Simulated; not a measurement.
# SO₂ — O-17 NMR of the central transition

Cell: a COD entry whose atoms were relaxed with r2SCAN, the cell held.

Space group Aea2 (No. 41); a = 6.0700, b = 5.9400, c = 6.1400 Å.

| site | Wyckoff | site symmetry | x | y | z |
| --- | --- | --- | --- | --- | --- |
| S | 4a | ..2 | 0.0000 | 0.0000 | 0.9966 |
| O | 8b | 1 | 0.1393 | 0.6500 | 0.6197 |

One atom of each set is listed; the run and its k-mesh use a cell of 6 atoms with edges of 6.07, 4.27, 4.27 Å.

Computed with an electronic-structure code: DFT, r2SCAN, plane waves and PAW, scalar-relativistic, 500 eV cutoff, Γ-centred 6×8×8 k-points, Fermi–Dirac smearing 0.01 eV.

O-17 has I = 5/2 and Q = -25.58 mb (Pyykkö 2018); at 28.2 T its Larmor frequency is ν₀ = 162.8 MHz. Only the quadrupole interaction is simulated: positions count from each site's isotropic chemical shift, and J coupling is left out, as are shift anisotropy and dipolar coupling, which fast spinning averages.

Q: Simulate the second-order pattern (fast magic-angle spinning, Gaussian broadening 0.2 kHz) of site O (1 S at 1.44 Å).

A: The calculation gives C_Q = 6.92 MHz and η = 0.13, so ν_Q = 1.04 MHz and the centre of gravity lies at -10.9 ppm (-1.77 kHz).

```csv
offset (kHz),height
-4.627,0
-4.514,1
-4.401,4
-4.288,6
-4.175,7
-4.062,7
-3.949,7
-3.836,7
-3.723,7
-3.610,7
-3.497,8
-3.384,8
-3.271,8
-3.158,8
-3.045,13
-2.932,30
-2.819,56
-2.706,77
-2.593,83
-2.480,69
-2.367,58
-2.254,53
-2.141,50
-2.028,49
-1.915,48
-1.801,48
-1.688,48
-1.575,49
-1.462,51
-1.349,53
-1.236,56
-1.123,62
-1.010,72
-0.897,91
-0.784,100
-0.671,84
-0.558,60
-0.445,25
-0.332,4
-0.219,0
```

The relaxation (4 steps) took 4.4 min of wall time (4.4 min of CPU time) and 0.71 GiB at its peak, on 1 thread of Arm Neoverse V1 (aarch64; 8 cores open to the job, memory cap 3.0 GiB, no GPU), a shared host with a load of 0.7 a core.
